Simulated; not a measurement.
A run of the program:

File input.yaml:

```yaml
crystal:
  lattice:
    - [0.0, 3.08, 3.08]
    - [3.08, 0.0, 3.08]
    - [3.08, 3.08, 0.0]
  atoms:
    - { symbol: Te, position: [0.5, 0.5, 0.5] }
    - { symbol: In, position: [0.0, 0.0, 0.0] }
kpoints:
  mp_grid: { grid: [6, 6, 6] }
scf:
  occupations: { method: fermi_dirac, width: 0.05 }
hamiltonian:
  xc: pbesol
  pseudopotentials: { kind: all_electron, lapw: { basis_error: 0.001 } }
output: {}
phonons:
  method: fd
  supercell: [1, 1, 1]
```

Potentials or basis: all-electron LAPW, scalar-relativistic.

The run is started by

```sh
$ dft run input.yaml --threads 1 --pin off --max-ram 3072MiB --backend cpu --events-out ev --progress --plain --runs-dir out
```

Hardware: 1 thread of Intel(R) Xeon(R) Platinum 8375C CPU @ 2.90GHz (Ice Lake), on a shared host.

**Question.** Estimate the wall time of this run.

**Answer.** Wall time 22 s on 1 thread of Intel(R) Xeon(R) Platinum 8375C CPU @ 2.90GHz (Ice Lake), on a shared host, peak memory 0.37 GiB. Counts: scf iterations 20, plane waves 411, k points 16, bands 27.
